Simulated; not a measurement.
A run of the program is set up as follows.

File input.yaml:

```yaml
crystal:
  lattice:
    - [1.4958539147, 0.8636316603, 4.9211385085]
    - [-1.4958539147, 0.8636316603, 4.9211385085]
    - [0.0, -1.7272633207, 4.9211385085]
  atoms:
    - { symbol: Fe, position: [0.5, 0.5, 0.5] }
    - { symbol: O, position: [0.232084, 0.232084, 0.232084] }
    - { symbol: O, position: [0.767916, 0.767916, 0.767916] }
hamiltonian:
  xc: pbesol
  pseudopotentials: { kind: paw }
kpoints:
  mp_grid: { grid: [10, 10, 10] }
scf:
  occupations: { method: fermi_dirac, width: 0.05 }
output:
  forces: true
  stress: true
  eigenvalues: true
```

Potentials or basis: built-in PAW.

Run with:

```sh
$ dft run input.yaml --threads 2 --pin off --max-ram 5632MiB --backend cpu --events-out ev --progress --plain --runs-dir out
```

Task: What does it give for the pressure?

Result: -28.4 GPa.

Task: Predict the band gap on the k mesh.

Result: None (metal or under the smearing width).

Task: What does it give for the largest force?

Result: 2.117 eV/Å.

Forces on the atoms (eV/Å):
```
Fe   0.000  0.000  0.000
O    0.000  0.000 -2.117
O    0.000  0.000  2.117
```

Caveat: the pressure on the cell as given is tens of GPa; the pressure holds a Pulay correction of +0.7 GPa for the finite cutoff; the run has no spin polarisation; semilocal functionals often make such compounds metallic where correlation or magnetic order opens a gap, which also shifts bond lengths; the PAW data sets come from PBE, with cores solved anew for the run's functional, which leaves a small shift of forces and pressure; forces of over 1 eV/Å show positions far from the minimum, so gaps and moduli don't describe the material at rest. Spin polarisation is off, so any magnetic state and its effect on volume and gap are missing.

Run time: the PBEsol single point behind this (3 atoms in its input) took 4.8 s on 2 threads of Intel Xeon at 2.5 GHz (Skylake/Cascade Lake), with a peak memory of 0.38 GiB. The host was shared, so the time is rough. The program was a development build.
